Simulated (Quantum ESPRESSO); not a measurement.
The system is GdP.

```
Gd P
1.0
     0.00000    2.86994    2.86994
     2.86994    0.00000    2.86994
     2.86994    2.86994    0.00000
Gd P
1 1
Cartesian
  0.0000 0.0000 0.0000
  2.8699 2.8699 2.8699
```

The cell comes from a database or a generator and needn't be the stable form of this composition.

```yaml
Program: Quantum ESPRESSO 7.5
Task: single point
Functional: PBE
Potentials_or_basis: SSSP 1.3 efficiency PBE
Cutoff: 748 eV
Density_cutoff: 5987 eV
k_mesh: 8 × 8 × 8
Occupations: fermi-dirac, width 0.05 eV
Spin: collinear spin, ferromagnetic start
Starting_moments: "[7.0, 0.0] μB"
```

On this cell: pressure -0.2 GPa; largest force zero by symmetry; net moment 6.99 μB per cell; site moments Gd +6.94; P -0.08 μB; band gap on the k mesh none (metal or under the smearing width).

The same run follows on a disturbed copy (atoms moved at random, drawn with an rms of 0.05 Å):

```
Gd P
1.0
     0.00000    2.86994    2.86994
     2.86994    0.00000    2.86994
     2.86994    2.86994    0.00000
Gd P
1 1
Cartesian
  -0.0353 0.0331 0.0191
  2.8231 2.8869 2.8284
```

Question: What changes?

Answer: The energy (extrapolated to zero smearing) moves by +4.6 meV/atom; pressure -0.1 GPa; largest force 0.285 eV/Å; net moment 6.99 μB per cell; site moments Gd +6.93; P -0.07 μB; band gap on the k mesh none (metal or under the smearing width).

Forces on the atoms (eV/Å):
```
Gd  -0.051 -0.071 -0.272
P    0.051  0.071  0.272
```

Stress tensor (GPa, compression positive):
```
-0.22 -0.01 -0.02
-0.01 -0.21 -0.03
-0.02 -0.03  0.13
```

Caveats: spin-orbit coupling is left out, which moves the levels of the heavy elements; a cell with one magnetic atom can't hold antiferromagnetic order, which such compounds often take; without U or exact exchange the f levels are misplaced, which can shift volumes.

Run times: of two timed runs behind this (PBE single point; inputs of 2 atoms), the shorter needed 2 min of wall time and the longer 9.8 min, on one thread of Arm Neoverse V2. Launch command of the longer: `OMP_NUM_THREADS=1 pw.x -in pw.in > pw.out`. The hosts were shared with other jobs, which can slow a run.
